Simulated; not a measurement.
## GaAs: convergence with k mesh

GaAs:

```
As Ga
1.0
     2.67506    0.00000    0.00000
     0.00000    5.26948    0.00000
     0.00000    0.00000    2.82210
As Ga
1 1
Direct
  0.99982 0.00638 0.99625
  0.97303 0.50169 0.64582
```

The cell comes from a database or a generator and needn't be the stable form of this composition.

The cell isn't the ideal one: atoms moved at random, drawn with an rms of 0.05 Å.

| Quantity | Value |
| --- | --- |
| Program | unnamed code |
| Task | convergence study |
| Functional | PBE |
| Potentials or basis | PseudoDojo standard (PBE files) |
| Cutoff | 1143 eV |
| Density cutoff | 4572 eV |
| k mesh | 3 × 2 × 3 |
| Occupations | methfessel-paxton, width 0.05 eV |
| Spin | no spin polarisation |

These are the settings of the first run; the series varies k mesh, with any setting tied to it.

Hardware: 2 threads of Arm Neoverse V2 (shared host).

```csv
k mesh,"energy less the tightest run, at zero smearing (meV/atom)",pressure (GPa),largest force (eV/Å),SCF cycles,CPU time (s),peak memory (GiB)
3 × 2 × 3,-6.18,-0.97,0.211,13,2.7,0.3
4 × 2 × 4,129.47,-0.13,0.162,9,3.9,0.34
5 × 3 × 5,86.02,-0.87,0.077,14,11,0.38
6 × 3 × 5,7.71,0.09,0.081,10,11,0.39
7 × 4 × 7,14.27,0.13,0.047,9,21,0.49
9 × 5 × 8,13.25,-0.01,0.095,9,35,0.63
11 × 6 × 11,5.79,-0.10,0.083,8,70,0.95
14 × 7 × 13,4.24,0.06,0.070,8,120,1.4
16 × 8 × 15,0.00,-0.05,0.061,7,170,2
```

Not settled before the last step: the energy (to 1 meV/atom), the pressure (to 0.1 GPa), the largest force (to 0.005 eV/Å). Meshes of other sizes hit other points, so gaps and Fermi surfaces needn't settle smoothly. The tightest run that finished is the yardstick and may itself not be fully converged.
